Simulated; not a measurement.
Mo: energy along a strain

Mo, Im-3m, a = 3.142 Å (as given, not relaxed at this level: 4.8 GPa). The program: PBE, PAW, 420 eV, Γ-centred 22×22×22 mesh on 1 atom, Gaussian smearing 0.15 eV; no spin polarisation. Cell vectors (Å): -1.571 1.571 1.571; 1.571 -1.571 1.571; 1.571 1.571 -1.571. The cell is strained by x per cent times the pattern (0 0 0 0 1 0) in the order xx yy zz yz xz xy (engineering shears), with fractional coordinates held. y is the free energy over the start, V0 = 15.509 Å³/atom. Symmetry makes y even in x.

```tsv
x (%)	y (meV/atom)
-4.00	?
-2.00	2.07
0.00	0.00
0.50	0.13
1.00	0.51
1.50	1.16
2.50	3.24
3.00	4.67
3.50	6.38
```

Question: Fit y = c2 x² + c4 x⁴ to the other rows, get the stiffness along the pattern, and predict the missing energy.

Answer: Least squares on the rows shown. y = 0.5151 x² + 0.0004642 x⁴. The clamped-ion stiffness p·C·p = 2 × 5.151 eV × 160.2 / 15.509 Å³ = 106 GPa, which is C55 in these axes (C44 of the cubic crystal) (second derivative at the start, which stands under stress). At x = -4.00 the fit asked for gives 8.36 meV/atom. The run gave 8.36 meV/atom, the same to the digits shown.

Cost: 9 runs of about 0.79 core-minutes in all, on AMD EPYC 9R45 (Zen 5) (shared hosts).